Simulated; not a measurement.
A crystal relaxed with r2SCAN has space group Pn-3m:1 (No. 224) and a = 5.280 Å.

```tsv
atom	site	x	y	z
Xx	2a	0.0000	0.0000	0.0000
Au	4b	0.2500	0.2500	0.2500
```

With r2SCAN the gap is 2.44 eV and direct, at Γ. HSE06 gives a direct gap of 2.90 eV at Γ. Meshes: r2SCAN 6×6×6, HSE06 4×4×4. r2SCAN's ε∞ is 6.8 in all directions.

Task: Which element is Xx?
A. S
B. Te
C. Se
D. O

Result: A. Xx is S: a 6-atom cell of Au2S started from a crystallographic database. S has 4 Au at 2.29 Å; Au has 2 S at 2.29 Å.

The values are computed, spin-unpolarised, and not measurements.

Spin-orbit coupling is left out, which matters wherever the heavy atoms make up the band edges.

The meshes of the hybrids are coarse, so their gaps aren't converged to the digits shown.

Timing: 8 timed runs behind this took 4.6 s to 1.8 min of wall time each (median 14 s), on 2 threads of AMD EPYC 7R13 (Zen 3), plus one NVIDIA H100 GPU for 2 of the runs. Shared hosts; development build.
